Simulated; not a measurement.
**TbIn3: equation of state with PBEsol**

Crystal: TbIn3.

```
Tb In
1.0
     4.58960    0.00000    0.00000
     0.00000    4.58960    0.00000
     0.00000    0.00000    4.58960
Tb In
1 3
Cartesian
  0.0000 0.0000 0.0000
  2.2948 2.2948 0.0000
  2.2948 0.0000 2.2948
  0.0000 2.2948 2.2948
```

```yaml
Program: an electronic-structure code
Task: equation of state
Functional: PBEsol
Potentials_or_basis: built-in PAW
Cutoff: 420 eV
Density_cutoff: 1680 eV
k_mesh: 6 × 6 × 6
Occupations: fermi-dirac, width 0.05 eV
Spin: collinear spin, ferromagnetic start
Starting_moments: "[6.0, 0.0, 0.0, 0.0] μB"
```

```
Equilibrium volume                      : 23.79 Å³/atom
Bulk modulus                            : 58 GPa
Pressure derivative of the bulk modulus : 4.3
```

Energy against volume, from the lowest point:
```
volume (Å³/atom)  energy (meV/atom)
          22.719               9.34
          23.203               2.65
          23.686               0.00
          24.169               1.00
          24.653               5.28
          25.136              12.51
          25.619              22.35
```

All runs of the series together: 40 s on 2 threads of Intel(R) Xeon(R) 6975P-C (Granite Rapids), on a shared host.

Caveat: without U or exact exchange the f levels are misplaced, which can close gaps and shift moments and volumes. The state reached can hang on the start; a lower one may exist.
